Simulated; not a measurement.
Write the native input for the program that does the following.

| Item | Value |
| --- | --- |
| Task | band structure |
| Functional | BPBE |
| Potentials or basis | built-in PAW |
| Cutoff | 420 eV (not typed: the program's choice for these potentials) |
| k mesh | 8 × 8 × 4 |
| Occupations | fermi-dirac, width 0.05 eV |
| Spin | no spin polarisation |
| Path | [["G", "M", "K", "G", "A", "L", "H", "A"], ["L", "M"], ["K", "H"]] |
| Points for each segment of the path | 14 |

The system is GaAs.

```
As Ga
1.0
     3.99359    0.00000    0.00000
    -1.99680    3.45855    0.00000
     0.00000    0.00000    6.58611
As Ga
2 2
Direct
  0.66667 0.33333 0.87402
  0.33333 0.66667 0.37402
  0.66667 0.33333 0.49998
  0.33333 0.66667 0.99998
```

Measurements of this composition are mostly on another form, of space group No. 216.

These files were run (other wordings do the same):

input.yaml

```yaml
crystal:
  lattice:
    - [3.9935904432, 0.0, 0.0]
    - [-1.9967952216, 3.4585507761, 0.0]
    - [0.0, 0.0, 6.58610919]
  atoms:
    - { symbol: As, position: [0.6666666667, 0.3333333333, 0.8740159] }
    - { symbol: As, position: [0.3333333333, 0.6666666667, 0.3740159] }
    - { symbol: Ga, position: [0.6666666667, 0.3333333333, 0.4999841] }
    - { symbol: Ga, position: [0.3333333333, 0.6666666667, 0.9999841] }
hamiltonian:
  xc: { exchange: b88, correlation: pbe }
  pseudopotentials: { kind: paw }
kpoints:
  mp_grid: { grid: [8, 8, 4] }
  band_path:
    path:
      - [[0.0, 0.0, 0.0], [0.5, 0.0, 0.0], [0.3333333333, 0.3333333333, 0.0], [0.0, 0.0, 0.0], [0.0, 0.0, 0.5], [0.5, 0.0, 0.5], [0.3333333333, 0.3333333333, 0.5], [0.0, 0.0, 0.5]]
      - [[0.5, 0.0, 0.5], [0.5, 0.0, 0.0]]
      - [[0.3333333333, 0.3333333333, 0.0], [0.3333333333, 0.3333333333, 0.5]]
    npoints: 14
scf:
  occupations: { method: fermi_dirac, width: 0.05 }
  n_extra_bands: 10
output:
  forces: true
  stress: true
  eigenvalues: true
  fatbands: true
```

Potentials or basis: built-in PAW.

Command:

```console
$ dft run input.yaml --threads 2 --pin off --max-ram 5120MiB --backend cpu --events-out ev --progress --plain --runs-dir out
```

Results of the run:

| Quantity | Value |
| --- | --- |
| Pressure | 2.6 GPa |
| Largest force | 0.013 eV/Å |
| Band gap on the k mesh | 0.45 eV, direct |
| Band gap along the path | 0.45 eV, direct |

Caveat: the PAW data sets come from PBE, with cores solved anew for the run's functional, which leaves a small shift of forces and pressure.

Run time: 10 s on 2 threads of Intel(R) Xeon(R) 6975P-C (Granite Rapids), on a shared host, peak memory 0.55 GiB.
